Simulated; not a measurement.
Crystal: CeAl3Au.

```
Au Ce Al
1.0
    -2.15886    2.15886    5.45420
     2.15886   -2.15886    5.45420
     2.15886    2.15886   -5.45420
Au Ce Al
1 1 3
Direct
  0.62933 0.62933 0.00000
  0.99126 0.99126 0.00000
  0.75299 0.25299 0.50000
  0.25299 0.75299 0.50000
  0.40144 0.40144 0.00000
```

The cell is a database's computed one.

Alike in all runs: program unnamed; functional PBE; potentials or basis built-in PAW; cutoff 420 eV (not typed: the program's choice for these potentials); k mesh 9 × 9 × 9; occupations fermi-dirac, width 0.05 eV.

The same cell was started in several ways:

| start | free energy over the lowest (meV/atom) | net moment (μB) | site or absolute moments (μB) | gap |
| --- | --- | --- | --- | --- |
| no spin polarisation | 8.2 | - | - | none (metal or under the smearing width) |
| collinear spin, random start of up to 0.65 μB | 0.0 | -0.81 | Au +0.00; Ce -0.76; Al +0.00 | none (metal or under the smearing width) |
| collinear spin, ferromagnetic start of up to 1 μB | 0.0 | 0.81 | Au -0.00; Ce +0.76; Al -0.00 | none (metal or under the smearing width) |

Allowing spin polarisation gains 8 meV/atom. A still lower state may exist.

Caveats: without U or exact exchange the f levels are misplaced, which can close gaps and shift moments and volumes; the magnetic or orbital state may not be the lowest (some runs).

Run times: 3 timed runs behind this (PBE single point; inputs of 5 atoms) took 8.4 to 42 s of wall time each, on 2 threads of Arm Neoverse V2. Launch command: `dft run input.yaml --threads 2 --pin off --max-ram 5632MiB --backend cpu --events-out ev --progress --plain --runs-dir out`. The hosts were shared, so the times are rough. The program was a development build.
